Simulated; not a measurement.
# PtSe2 (Sudovikovite) (P-3m1): relaxation of cell and atoms with PBEsol

Aim: the relaxation of cell and atoms of PtSe2 (Sudovikovite) with PBEsol.

Program: an electronic-structure code. These are calculated values, not measurements. Logs are shortened: lines on timing, memory, paths and dates and some standing lists are left out, and cuts for length are marked.

## (1) The crystal as given

It takes space group P-3m1 (No. 164, trigonal). Conventional cell: a = 3.724 Å, b = 3.724 Å, c = 5.062 Å, α = 90.00°, β = 90.00°, γ = 120.00°. Pt (site symmetry -3m) is surrounded by 6 Se at 2.49 Å. Se (site symmetry 3m) has 3 Pt at 2.49 Å as nearest neighbours.

## (2) Relaxation of cell and atoms, PBEsol, target pressure 30 GPa, at which the enthalpy is minimised

File input.yaml:

```yaml
crystal:
  lattice:
    - [3.724, 0.0, 0.0]
    - [-1.862, 3.2250786037, 0.0]
    - [0.0, 0.0, 5.062]
  atoms:
    - { symbol: Pt, position: [0.0, 0.0, 0.0] }
    - { symbol: Se, position: [0.6666666667, 0.3333333333, 0.75] }
    - { symbol: Se, position: [0.3333333333, 0.6666666667, 0.25] }
kpoints:
  mp_grid: { grid: [8, 8, 5] }
scf:
  occupations: { method: fermi_dirac, width: 0.05 }
hamiltonian:
  xc: pbesol
  pseudopotentials: { kind: all_electron, lapw: { basis_error: 0.002 } }
output:
  forces: true
  stress: true
relax:
  f_tol: 0.005
  max_steps: 60
  cell: { p_target: 30 }
```

Potentials or basis: all-electron LAPW, scalar-relativistic.

The run is started by

```
> dft run input.yaml --threads 2 --pin off --max-ram 8192MiB --backend cpu --events-out ev --progress --plain --runs-dir out
```

What it wrote:

```text
Warning: RAYON_NUM_THREADS=2 ignored (pool sized by the plan → 2); use --threads N
The last accepted step is kept in <dir> (removed where the run ends without a failure and the disk answers)
LAPW: plane waves up to 9.111 Å⁻¹, error target 2.0e-3 eV per atom; small_component_spin mean_spin; Se in spheres of 1.162 Å, 24 of its electrons in bands, Dirac shells []; Pt in spheres of 1.258 Å, 42 of its electrons in bands, Dirac shells [] (how accurate: hamiltonian.pseudopotentials.lapw.basis_error, Limitations)
Engine: dft, aarch64-unknown-linux-gnu
Pseudopotentials: kind: all_electron
Pseudopotential: Pt, LAPW, valence charge 42, lapw/all_electron/scalar/gaussian/Pt, Koelling and Harmon's equation, gaussian nucleus
Pseudopotential: Se, LAPW, valence charge 24, lapw/all_electron/scalar/gaussian/Se, Koelling and Harmon's equation, gaussian nucleus
Functional definition: PBEsol
  exchange = pbesol_x
  correlation = pbesol_c
Crystal: 3 atoms, lattice volume = 60.796 Å³
Basis set: ecut = 316.25140115283637 eV, 783 PW (Γ), exchange–correlation at level 2
Bands: 54, of which v1, the nominal top of the filled ones, is band 45 counted from 1 (44 counted from 0)
Symmetry: 12 space group operations
Space group: P-3m1 (ITA 164), of the structure as read, at distance tolerance 3.9e-5 Å
k-points: 40 of 320
Non-local potential: Pt, projectors of the file, none
Non-local potential: Se, projectors of the file, none
Initial density: superposition of atomic densities (chi_scale 0.1, normalization cell, long waves kept (reshape's long-wave potential 0.02 eV rms))
Initial wavefunctions: plane waves of lowest kinetic energy (no species holds an atomic orbital)
Functional: x = pbesol(κ = 0.804, μ = 0.12345679012345678), c = pbesol(β = 0.046)
iter 1 solved again at ethr=1.89e-3 eV; its pass at ethr=1.00e-1 eV (dr2=1.70e0 eV) is discarded
SCF iter   1: F=—  HF=-632981.795327 eV  |F-HF|=—  |Δ(HF+E_count)|=         —  Δρ=4.50e-2  dr2=1.70e0  ethr=1.89e-3  ⟨swp⟩=2.0  Hψ=13330  notcnv=0
preconditioner: auto → Resta (q_TF=auto, 2.913 Å⁻¹)  ε∞=4.2  [insulator: Δε(μ)=0.486 eV  Ē_g=12.461 eV  σ=0.050 eV  W_gap=0.96  n_scr=22 (ndim 8)  ℏωp=22.3 eV  f_vac=0.145  D(μ)=0.01/eV (n_scr^D=0)  ε∞_Penn≈4.2]
SCF iter   2: F=—  HF=-632981.471600 eV  |F-HF|=—  |Δ(HF+E_count)|=   3.24e-1  Δρ=2.76e-2  dr2=1.11e0  ethr=1.89e-3  ⟨swp⟩=3.0  Hψ=6664  notcnv=0
preconditioner: auto → LDOS  [metal: Δε(μ)=0.076 eV  Ē_g=12.937 eV  σ=0.050 eV  W_gap=0.36  n_scr=22 (ndim 8)  ℏωp=22.3 eV  f_vac=0.152  D(μ)=0.93/eV (n_scr^D=2)  β→1.0]
iter 3 solved again at ethr=1.51e-5 eV; its pass at ethr=1.23e-3 eV (dr2=1.36e-2 eV) is discarded
SCF iter   3: F=—  HF=-632980.994093 eV  |F-HF|=—  |Δ(HF+E_count)|=   4.78e-1  Δρ=6.21e-3  dr2=1.36e-2  ethr=1.51e-5  ⟨swp⟩=2.0  Hψ=10790  notcnv=0
SCF iter   4: F=—  HF=-632980.993421 eV  |F-HF|=—  |Δ(HF+E_count)|=         —  Δρ=8.17e-4  dr2=5.60e-4  ethr=1.51e-5  ⟨swp⟩=2.0  Hψ=6170  notcnv=0
the basis was enlarged: its passes take 403.4 KiB over the memory plan, 2 of 2 planned eigensolver slots
SCF iter   5: F=—  HF=-632980.990047 eV  |F-HF|=—  |Δ(HF+E_count)|=   3.37e-3  Δρ=2.89e-4  dr2=3.62e-5  ethr=6.22e-7  ⟨swp⟩=2.0  Hψ=6174  notcnv=0
SCF iter   6: F=—  HF=-632980.990052 eV  |F-HF|=—  |Δ(HF+E_count)|=   5.69e-6  Δρ=1.13e-4  dr2=9.90e-6  ethr=4.03e-8  ⟨swp⟩=3.0  Hψ=6397  notcnv=0
SCF iter   7: F=—  HF=-632980.990049 eV  |F-HF|=—  |Δ(HF+E_count)|=   3.18e-6  Δρ=2.67e-5  dr2=5.46e-7  ethr=1.10e-8  ⟨swp⟩=2.5  Hψ=6216  notcnv=0
SCF iter   8: F=-632980.990049 eV  HF=-632980.990049 eV  |F-HF|=6.87e-9  |Δ(HF+E_count)|=   1.22e-8  Δρ=7.65e-6  dr2=2.59e-8  ethr=6.07e-10  ⟨swp⟩=3.0  Hψ=6245  notcnv=0
SCF 1 converged in 8 iterations: F = -632980.990049 eV  dr2 = 2.59e-8
relax step   1: F+E_penalty+E_count = -632980.99004924 eV  Δ(F+E_penalty+E_count) = +0.000e0 eV  max|allowed force component| = 3.372e-1 eV/Å  Δτ_max = 0.0000 Å  P = +2.137 GPa  Ω = 60.796 Å³  (8 SCF iters, accepted)
Crystal: 3 atoms, lattice volume = 53.203 Å³
Basis set: ecut = 345.66768084730467 eV, 783 PW (Γ), exchange–correlation at level 2
Initial density: handed on by an earlier stage of this run
Initial wavefunctions: those handed on with the density
iter 1 solved again at ethr=1.54e-5 eV; its pass at ethr=1.00e-1 eV (dr2=1.39e-2 eV) is discarded
SCF iter   1: F=—  HF=-632980.649179 eV  |F-HF|=—  |Δ(HF+E_count)|=         —  Δρ=3.79e-3  dr2=1.27e-2  ethr=1.54e-5  ⟨swp⟩=4.0  Hψ=11959  notcnv=0
preconditioner: auto → Resta (q_TF=auto, 2.978 Å⁻¹)  ε∞=4.1  [insulator: Δε(μ)=0.151 eV  Ē_g=13.511 eV  σ=0.050 eV  W_gap=0.63  n_scr=22 (ndim 8)  ℏωp=23.9 eV  f_vac=0.097  D(μ)=0.42/eV (n_scr^D=0)  ε∞_Penn≈4.1]
SCF iter   2: F=—  HF=-632980.644340 eV  |F-HF|=—  |Δ(HF+E_count)|=   4.84e-3  Δρ=2.78e-3  dr2=8.61e-3  ethr=1.41e-5  ⟨swp⟩=2.0  Hψ=6053  notcnv=0
iter 3 solved again at ethr=8.21e-7 eV; its pass at ethr=9.57e-6 eV (dr2=7.39e-4 eV) is discarded
[... 71 lines left out ...]
SCF 7 converged in 4 iterations: F = -632980.170370 eV  dr2 = 6.57e-9
relax step   7: F+E_penalty+E_count = -632980.17037034 eV  Δ(F+E_penalty+E_count) = +9.295e-3 eV  max|allowed force component| = 1.960e-3 eV/Å  Δτ_max = 0.0030 Å  P = +29.998 GPa  Ω = 47.508 Å³  (4 SCF iters, accepted)
Basis set: ecut = 372.7635904655539 eV, 793 PW (Γ), exchange–correlation at level 2
iter 1 solved again at ethr=4.22e-11 eV; its pass at ethr=1.00e-1 eV (dr2=3.80e-8 eV) is discarded
SCF iter   1: F=—  HF=-632980.171765 eV  |F-HF|=—  |Δ(HF+E_count)|=         —  Δρ=4.47e-5  dr2=4.39e-8  ethr=4.22e-11  ⟨swp⟩=6.2  Hψ=16613  notcnv=0  reapply=9
preconditioner: auto → LDOS  [metal: Δε(μ)=0.073 eV  Ē_g=14.042 eV  σ=0.050 eV  W_gap=0.33  n_scr=22 (ndim 8)  ℏωp=25.3 eV  f_vac=0.042  D(μ)=0.67/eV (n_scr^D=2)  β→1.0]
iter 2 solved again at ethr=1.98e-12 eV; its pass at ethr=4.22e-11 eV (dr2=1.78e-9 eV) is discarded
SCF iter   2: F=-632980.171768 eV  HF=-632980.171768 eV  |F-HF|=2.77e-8  |Δ(HF+E_count)|=   2.75e-6  Δρ=1.75e-6  dr2=1.78e-9  ethr=6.99e-12 (applied; sched 1.98e-12)  ⟨swp⟩=2.0  Hψ=11027  notcnv=0
SCF 8 converged in 2 iterations: F = -632980.171768 eV  dr2 = 1.78e-9
relax step   8: F+E_penalty+E_count = -632980.17176816 eV  Δ(F+E_penalty+E_count) = -1.398e-3 eV  max|allowed force component| = 2.187e-3 eV/Å  Δτ_max = 0.0000 Å  P = +29.990 GPa  Ω = 47.508 Å³  stress off target by 6.44e-2 GPa  SCF on the basis re-selected at this cell (its energy is not comparable with the rows above)  (2 SCF iters)
basis re-selected at this cell: Δ(F+E_penalty+E_count) = -1.398e-3 eV, ΔP = -0.008 GPa vs the last step (what re-selecting the basis moved, after the strain that the cell walked since its last selection, with what the two solves' SCF thresholds leave and, on support functions, any second-order correction that the steps lacked; it is no measure of the basis error at this ecutwfc). This SCF's stress stands 6.44e-2 GPa from its target on what of the cell is left free (relax.cell.stress_tol is 5.00e-2 GPa) and its largest allowed force component is 2.19e-3 eV/Å (relax.f_tol is 5.00e-3 eV/Å): not within both, so this SCF does not close the relaxation
Crystal: 3 atoms, lattice volume = 47.500 Å³
Basis set: ecut = 372.806595128756 eV, 793 PW (Γ), exchange–correlation at level 2
iter 1 solved again at ethr=4.28e-9 eV; its pass at ethr=1.00e-1 eV (dr2=3.85e-6 eV) is discarded
SCF iter   1: F=—  HF=-632980.170237 eV  |F-HF|=—  |Δ(HF+E_count)|=         —  Δρ=4.38e-5  dr2=1.43e-6  ethr=4.28e-9  ⟨swp⟩=5.1  Hψ=12455  notcnv=0
preconditioner: auto → LDOS  [metal: Δε(μ)=0.073 eV  Ē_g=14.043 eV  σ=0.050 eV  W_gap=0.33  n_scr=22 (ndim 8)  ℏωp=25.3 eV  f_vac=0.042  D(μ)=0.67/eV (n_scr^D=2)  β→1.0]
SCF iter   2: F=—  HF=-632980.170237 eV  |F-HF|=—  |Δ(HF+E_count)|=   2.96e-7  Δρ=2.94e-5  dr2=7.20e-7  ethr=1.59e-9  ⟨swp⟩=3.0  Hψ=6498  notcnv=0
iter 3 solved again at ethr=1.23e-11 eV; its pass at ethr=8.00e-10 eV (dr2=1.10e-8 eV) is discarded
SCF iter   3: F=-632980.170236 eV  HF=-632980.170236 eV  |F-HF|=3.31e-8  |Δ(HF+E_count)|=   3.59e-7  Δρ=4.42e-6  dr2=1.10e-8  ethr=1.23e-11  ⟨swp⟩=2.0  Hψ=10709  notcnv=0
SCF 9 converged in 3 iterations: F = -632980.170236 eV  dr2 = 1.10e-8
relax step   9: F+E_penalty+E_count = -632980.17023621 eV  Δ(F+E_penalty+E_count) = +1.532e-3 eV  max|allowed force component| = 3.705e-4 eV/Å  Δτ_max = 0.0000 Å  P = +30.006 GPa  Ω = 47.500 Å³  (3 SCF iters, accepted)
iter 1 solved again at ethr=1.19e-11 eV; its pass at ethr=1.00e-1 eV (dr2=1.07e-8 eV) is discarded
SCF iter   1: F=—  HF=-632980.170229 eV  |F-HF|=—  |Δ(HF+E_count)|=         —  Δρ=4.42e-6  dr2=1.10e-8  ethr=1.39e-11 (applied; sched 1.19e-11)  ⟨swp⟩=4.5  Hψ=11782  notcnv=0  reapply=8
preconditioner: auto → LDOS  [metal: Δε(μ)=0.072 eV  Ē_g=14.043 eV  σ=0.050 eV  W_gap=0.33  n_scr=22 (ndim 8)  ℏωp=25.3 eV  f_vac=0.042  D(μ)=0.67/eV (n_scr^D=2)  β→1.0]
SCF iter   2: F=-632980.170229 eV  HF=-632980.170229 eV  |F-HF|=5.98e-8  |Δ(HF+E_count)|=   1.28e-9  Δρ=4.49e-6  dr2=1.31e-8  ethr=1.19e-11  ⟨swp⟩=3.0  Hψ=6497  notcnv=0
SCF 10 converged in 2 iterations: F = -632980.170229 eV  dr2 = 1.31e-8
relax step  10: F+E_penalty+E_count = -632980.17022919 eV  Δ(F+E_penalty+E_count) = +7.011e-6 eV  max|allowed force component| = 2.699e-4 eV/Å  Δτ_max = 0.0000 Å  P = +30.006 GPa  Ω = 47.500 Å³  stress off target by 6.63e-3 GPa  SCF on the basis re-selected at this cell (its energy is not comparable with the rows above)  (2 SCF iters)
basis re-selected at this cell: Δ(F+E_penalty+E_count) = +7.011e-6 eV, ΔP = -0.000 GPa vs the last step (what re-selecting the basis moved, after the strain that the cell walked since its last selection, with what the two solves' SCF thresholds leave and, on support functions, any second-order correction that the steps lacked; it is no measure of the basis error at this ecutwfc). This SCF's stress stands 6.63e-3 GPa from its target on what of the cell is left free (relax.cell.stress_tol is 5.00e-2 GPa) and its largest allowed force component is 2.70e-4 eV/Å (relax.f_tol is 5.00e-3 eV/Å): within both
SCF converged after 2 iterations
Free energy (F): -632980.170229 eV
Harris-Foulkes:  -632980.170229 eV  (|F-HF|=5.98e-8)
Internal energy: -632980.165064 eV  (E = F + TS)
E sigma→0 (E₀):  -632980.167647 eV
Entropy (-TS):   -0.005165 eV (-1.722 meV/atom)
Fermi energy:    20.672192 eV
--- Per-component energies (eV) ---
  E_band       = -6396.983725
  E_kinetic    = 703986.415656
  E_xc         = -14260.344370
  E_electrostatic = -1322706.236350  (all electrons and nuclei)
  E_smearing   = -0.005165  (= −TS)
  E_closure    = 0.000000  (closes the sum)
  E_atoms      = -632965.115549  (free atoms, spherical and without spin; not in F)
  Σ components = -632980.170229   (vs F -632980.170229, Δ=0.00e0)
  Basis errors (estimates in eV, not in F): energy 1.2e-3 per atom: plane waves 1.2e-3 (6.8e-4 summed), levels above the bands 4.4e-83, relativity 4.1e-8, radial functions 4.3e-5, core shells 2.0e-5; eigenvalues (radial functions only) 7.7e-7; not estimated: angular momenta, meshes, grids; target (lapw.basis_error) 2.0e-3; muffin-tin radii Se 1.071 Å, Pt 1.158 Å
--- Forces (eV/Å), atoms counted from 1 ---
  atom   1  Pt    -0.00000000     0.00000000     0.00000000
  atom   2  Se     0.00000000    -0.00000000    -0.00026994
  atom   3  Se    -0.00000000     0.00000000     0.00026994
  max |Σ_I F_I| component: 4.63e-18 eV/Å
--- Stress (GPa, compression-positive) ---
       30.005211       0.000000      -0.000000
        0.000000      30.005211       0.000000
       -0.000000       0.000000      30.006627
  P = ⅓ Tr σ = 30.0057 GPa (300.057 kbar)
--- Relaxed structure (8 steps of the walk, 8 accepted, 2 SCFs on fresh bases) ---
  F+E_penalty+E_count = -632980.17022919 eV   max|allowed force component| = 2.699e-4 eV/Å   (the final SCF, on the basis selected at the relaxed cell)
  cell:  # Å, volume = 47.5002 Å³
    - [3.626575548387069, -1.2646437415751053e-32, -3.1616093539377633e-32]
    - [-1.8132877741935345, 3.1407065536466834, 7.38332671629617e-33]
    - [-3.652915297307673e-32, -2.661173587631383e-32, 4.170338763553988]
  atoms:
    - { symbol: Pt, position: [-7.070234989351689e-35, -7.298781411948234e-35, 1.427896974167673e-20] }
    - { symbol: Se, position: [0.6666666666666666, 0.33333333333333337, 0.7064951612567295] }
    - { symbol: Se, position: [0.33333333333333337, 0.6666666666666667, 0.2935048387432703] }
```

Wall time 2.2 min (2 threads of Arm Neoverse V1, shared host); peak memory 0.52 GiB.

What came out:

* Free energy: -632980.1702 eV
* Relaxed volume: 15.83 Å³/atom
* Relaxed cell: a = 3.627 Å, b = 3.627 Å, c = 4.170 Å, α = 90.00°, β = 90.00°, γ = 120.00°
* Space group after relaxing (to 0.05 Å): P-3m1 (No. 164)
* Energy change on relaxing (the enthalpy is what falls): +273.3 meV/atom
* Ionic steps: 10
* Pressure after relaxing: 30.0 GPa

The path:
```tsv
step	energy change (eV)	largest force (eV/Å)	volume (Å³)
1	0.0000	0.3372	60.80
2	0.3475	1.2114	53.20
3	0.6572	0.6960	49.32
4	0.8673	0.0107	47.41
5	0.8822	0.1148	47.19
6	0.8104	0.0413	47.56
7	0.8197	0.0020	47.51
8	0.8183	0.0022	47.51
9	0.8198	0.0004	47.50
10	0.8198	0.0003	47.50
```

Final structure:
```
Pt Se
1.0
     3.62658    0.00000    0.00000
    -1.81329    3.14071    0.00000
     0.00000    0.00000    4.17034
Pt Se
1 2
Direct
  0.00000 0.00000 0.00000
  0.66667 0.33333 0.70650
  0.33333 0.66667 0.29350
```

Caveat: the volume moved by over 15 %.
